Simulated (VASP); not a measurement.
Wanted: the native input for a VASP 6.6.1 run.

```
Task                   : relaxation of cell and atoms
Functional             : PBE
Potentials or basis    : VASP PAW PBE potentials, release 64 (In_d_GW, As_GW)
Cutoff                 : 630 eV
k mesh                 : 7 × 7 × 4
Occupations            : fermi-dirac, width 0.05 eV
Spin                   : no spin polarisation
Further INCAR settings : ALGO = Normal; EDIFF = 1e-07; IBRION = 2; EDIFFG = -0.01; NSW = 40; ISIF = 3
```

The structure of InAs lies in POSCAR:

```
InAs
1.0
    4.3113997005      0.0000000000      0.0000000000
   -2.1556998503      3.7337816665      0.0000000000
    0.0000000000      0.0000000000      7.0887855800
In As
2 2
Direct
    0.3333333333      0.6666666667      0.0005881400
    0.6666666667      0.3333333333      0.5005881400
    0.3333333333      0.6666666667      0.3749118600
    0.6666666667      0.3333333333      0.8749118600
```

Measurements of this composition are mostly on another form, of space group No. 216.

These files were run (other wordings do the same):

INCAR

```
SYSTEM = InAs
PREC = Accurate
ENCUT = 630
EDIFF = 1E-7
ISMEAR = -1
SIGMA = 0.05
LREAL = .FALSE.
LASPH = .TRUE.
NELM = 60
ALGO = Normal
ISIF = 3
LWAVE = .FALSE.
LCHARG = .FALSE.
GGA = PE
IBRION = 2
NSW = 40
EDIFFG = -0.01
```

KPOINTS

```
Automatic mesh
0
G
  7 7 4
  0 0 0
```

Potentials or basis: VASP PAW PBE potentials, release 64 (In_d_GW, As_GW).

Command:

```bash
$ cat potpaw_PBE.64/In_d_GW/POTCAR potpaw_PBE.64/As_GW/POTCAR > POTCAR
$ mpirun -np 1 vasp_std > vasp.out
```

Results of the run:

```json
{
 "Relaxed volume": "29.58 Å³/atom",
 "Relaxed cell": "a = 4.365 Å, b = 4.365 Å, c = 7.173 Å, α = 90.00°, β = 90.00°, γ = 120.00°",
 "Space group after relaxing (to 0.05 Å)": "P6_3mc (No. 186)",
 "Energy gained by relaxing": "6.2 meV/atom",
 "Ionic steps": "3",
 "Pressure after relaxing": "0.0 GPa",
 "Largest force after relaxing": "0.008 eV/Å",
 "Band gap on the k mesh": "none (metal or under the smearing width)"
}
```

Caveat: this crystal is a semiconductor, whose small gap the functional closes, so the metal is an error of the method.

Run time: 2.1 min on 1 thread of Intel(R) Xeon(R) 6975P-C (Granite Rapids), with other jobs on the host, peak memory 0.34 GiB.
